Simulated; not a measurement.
MgIn2O4 (space group Fd-3m) relaxed with several functionals (plane waves to 420 eV, scalar-relativistic PAW, no spin-orbit coupling, symmetry kept). The database cell has 13.28 Å³/atom; its temperature or method isn't stated, so the comparison with it is no error of the functional. No moments.

| functional | conventional cell | V (Å³/atom) | against the database cell (%) | gap on mesh (eV) | largest moment (μB) |
| --- | --- | --- | --- | --- | --- |
| PBE | a = 9.050 Å, b = 9.050 Å, c = 9.050 Å, α = 90.00°, β = 90.00°, γ = 90.00° | 13.24 | -0.3 | 1.85 | 0.00 |
| LDA | a = 8.858 Å, b = 8.858 Å, c = 8.858 Å, α = 90.00°, β = 90.00°, γ = 90.00° | 12.41 | -6.5 | 2.05 | 0.00 |
| PBE+D3(BJ) | a = 8.988 Å, b = 8.988 Å, c = 8.988 Å, α = 90.00°, β = 90.00°, γ = 90.00° | 12.97 | -2.3 | 1.95 | 0.00 |

Cost: 3 runs of about 6.3 core-minutes in all, on AMD EPYC (Zen 3) (shared hosts).